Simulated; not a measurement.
**Al3Cu: convergence and cost**

An exercise on one series of results from a longer session: the logs are not shown, and one member is left open.

Method: DFT PBE, scalar-relativistic, plane waves, PAW.

1 further run of the same task is left out (set aside as unsound or not needed).

### The system as given

It takes space group P4/mmm (No. 123, tetragonal). The conventional cell has a = 2.778 Å, b = 2.778 Å, c = 7.513 Å, α = 90.00°, β = 90.00°, γ = 90.00°. Al (site symmetry 4/mmm) is surrounded by 12 Al at 2.78 to 2.85 Å. Al (site symmetry 4mm) is surrounded by 4 Cu at 2.60 Å and 8 Al at 2.78 to 2.85 Å. Around Cu (site symmetry 4/mmm) lie 8 Al at 2.60 Å and 4 Cu at 2.78 Å.

Coordinates:

```cif
data_structure
_symmetry_space_group_name_H-M 'P 1'
_symmetry_Int_Tables_number 1
_cell_length_a 2.7784
_cell_length_b 2.7784
_cell_length_c 7.5134
_cell_angle_alpha 90.000
_cell_angle_beta 90.000
_cell_angle_gamma 90.000
_cell_volume 58.00
loop_
_atom_site_label
_atom_site_type_symbol
_atom_site_fract_x
_atom_site_fract_y
_atom_site_fract_z
_atom_site_occupancy
Al1 Al 0.00000 0.00000 0.50000 1
Al2 Al 0.50000 0.50000 0.22612 1
Al3 Al 0.50000 0.50000 0.77388 1
Cu1 Cu 0.00000 0.00000 0.00000 1
```

Source of the structure: the Materials Project (structure only). It is taken as it stands there.

### The base run, which the others are set against

The input, input.yaml:

```yaml
crystal:
  lattice:
    - [2.7784054294, 0.0, 0.0]
    - [0.0, 2.7784054294, 0.0]
    - [0.0, 0.0, 7.51340341]
  atoms:
    - { symbol: Al, position: [0.0, 0.0, 0.5] }
    - { symbol: Al, position: [0.5, 0.5, 0.22611551] }
    - { symbol: Al, position: [0.5, 0.5, 0.77388449] }
    - { symbol: Cu, position: [0.0, 0.0, 0.0] }
basis:
  ecutwfc: 420
kpoints:
  mp_grid: { grid: [16, 16, 6] }
hamiltonian:
  xc: pbe
scf:
  occupations: { method: gaussian, width: 0.1 }
output:
  forces: true
  stress: true
  eigenvalues: true
  populations: true
  write_density: true
  write_potential: true
  elf: true
  volumetric_format: npy
```

It was run beforehand and gave: -2059.5030 eV/atom at zero smearing, pressure 3.84 GPa, largest force 0.079 eV/Å, no gap on the mesh, in 6 SCF cycles and 10 s.

The first run:

The input, input.yaml:

```yaml
crystal:
  lattice:
    - [2.7784054294, 0.0, 0.0]
    - [0.0, 2.7784054294, 0.0]
    - [0.0, 0.0, 7.51340341]
  atoms:
    - { symbol: Al, position: [0.0, 0.0, 0.5] }
    - { symbol: Al, position: [0.5, 0.5, 0.22611551] }
    - { symbol: Al, position: [0.5, 0.5, 0.77388449] }
    - { symbol: Cu, position: [0.0, 0.0, 0.0] }
basis:
  ecutwfc: 420
kpoints:
  mp_grid: { grid: [1, 1, 1] }
hamiltonian:
  xc: pbe
scf:
  occupations: { method: gaussian, width: 0.1 }
output:
  forces: true
  stress: true
  eigenvalues: true
```

Started as:

```
$ dft run input.yaml --threads 1 --pin off --max-ram 2560MiB --backend cpu --events-out ev --progress --plain --runs-dir out
```

Steps of the session up to this table: K-point mesh set to 1×1×1; K-point mesh: 2×2×1; K-point mesh: 4×4×1; K-point mesh set to 6×6×2; K-point mesh: 6×6×4; K-point mesh set to 8×8×4; K-point mesh: 10×10×4; K-point mesh: 12×12×6; K-point mesh: 14×14×6; K-point mesh set to 20×20×8; K-point mesh: 24×24×10.

One of the session's tables, all rows but one given; the rest of the session is left out.

It belongs to the step «The sweep of the k-point mesh side by side». 

| mesh | ΔE (meV/atom) | largest change of a force component (eV/Å) |
| --- | --- | --- |
| 1×1×1 | -2804 | 4.775 |
| 2×2×1 | -49.0 | 0.614 |
| 4×4×1 | 73.6 | 0.461 |
| 6×6×2 | -15.9 | 0.008 |
| 6×6×4 | -9.95 | 0.007 |
| 8×8×4 | 13.1 | 0.001 |
| 10×10×4 | -5.41 | 0.006 |
| 12×12×6 | 3.74 | 0.034 |
| 14×14×6 | ? | ? |
| 16×16×6 | 4.03 | 0.023 |
| 20×20×8 | 1.07 | 0.021 |
| 24×24×10 | 0.00 | 0.000 |

Estimate the missing values for 14×14×6.

**Answer.** ΔE (meV/atom): -3.45; largest change of a force component (eV/Å): 0.046. In the column «ΔE (meV/atom)» it lies between 10×10×4 (-5.41) and 24×24×10 (0.00).

To keep in mind: The last step in the k-point mesh still changes the energy by 1.07 meV/atom: the series is not settled to 1 meV/atom. The error changes sign along the series, since a k mesh isn't variational, and a metal needs dense meshes to resolve its Fermi surface.

Time and hardware: 12 of the runs behind this (PBE single point; inputs of 4 atoms) took 0.51 to 31 s of wall time each (median 2.5 s), on one thread of Arm Neoverse V2. The hosts were shared with other jobs. The program was a development build.
